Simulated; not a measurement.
Crystal: Ba2CuHgO4.

```
Hg Ba Cu O
1.0
     3.93371    0.00000    0.00000
     0.00000    3.93371    0.00000
     0.00000    0.00000    9.82760
Hg Ba Cu O
1 2 1 4
Cartesian
  0.0000 0.0000 0.0000
  1.9669 1.9669 2.9916
  1.9669 1.9669 6.8361
  0.0000 0.0000 4.9138
  1.9669 0.0000 4.9138
  0.0000 1.9669 4.9138
  0.0000 0.0000 2.0149
  0.0000 0.0000 7.8127
```

The cell comes from a database or a generator and needn't be the stable form of this composition.

* Program: an electronic-structure code
* Task: relaxation of cell and atoms
* Functional: PBEsol
* Potentials or basis: built-in PAW
* Cutoff: 420 eV (not typed: the program's choice for these potentials)
* k mesh: 7 × 7 × 3
* Occupations: fermi-dirac, width 0.05 eV
* Spin: no spin polarisation

At the start: volume 19.01 Å³/atom.

Q: How do energy, volume and symmetry change on relaxing?

A: It ends after 8 steps and the volume is 17.71 Å³/atom (-6.8 %); space group P4/mmm (No. 123, to 0.05 Å).

Step by step:
```tsv
step	energy change (eV)	largest force (eV/Å)	volume (Å³)
1	0.0000	0.5218	152.07
2	-0.1786	0.1984	143.84
3	-0.1865	0.0840	143.10
4	-0.1914	0.0114	141.97
5	-0.1910	0.0011	142.14
6	-0.1745	0.0016	142.14
7	-0.1758	0.0005	141.72
8	-0.1748	0.0004	141.72
```

Final structure:
```
Hg Ba Cu O
1.0
     3.85423    0.00000    0.00000
     0.00000    3.85423    0.00000
     0.00000    0.00000    9.54014
Hg Ba Cu O
1 2 1 4
Direct
  0.00000 0.00000 0.00000
  0.50000 0.50000 0.30346
  0.50000 0.50000 0.69654
  0.00000 0.00000 0.50000
  0.50000 0.00000 0.50000
  0.00000 0.50000 0.50000
  0.00000 0.00000 0.20672
  0.00000 0.00000 0.79328
```

Caveat: the plane-wave basis is chosen anew once the cell has moved, so the energies of steps on either side of that aren't comparable; the pressure holds a Pulay correction of +0.4 GPa for the finite cutoff; an odd number of electrons without spin polarisation forces a metal; a magnetic or distorted state may lie lower; the run has no spin polarisation; the PAW data sets come from PBE, with cores solved anew for the run's functional, which leaves a small shift of forces and pressure.

The PBEsol cell relaxation behind this (8 atoms in its input) took 32 s of wall time on 4 threads of Intel Xeon Platinum 8375C (Ice Lake), with a peak memory of 0.69 GiB. Command: `dft run input.yaml --threads 4 --pin off --max-ram 11264MiB --backend cpu --events-out ev --progress --plain --runs-dir out`. The host was shared with other jobs. The program was a development build.
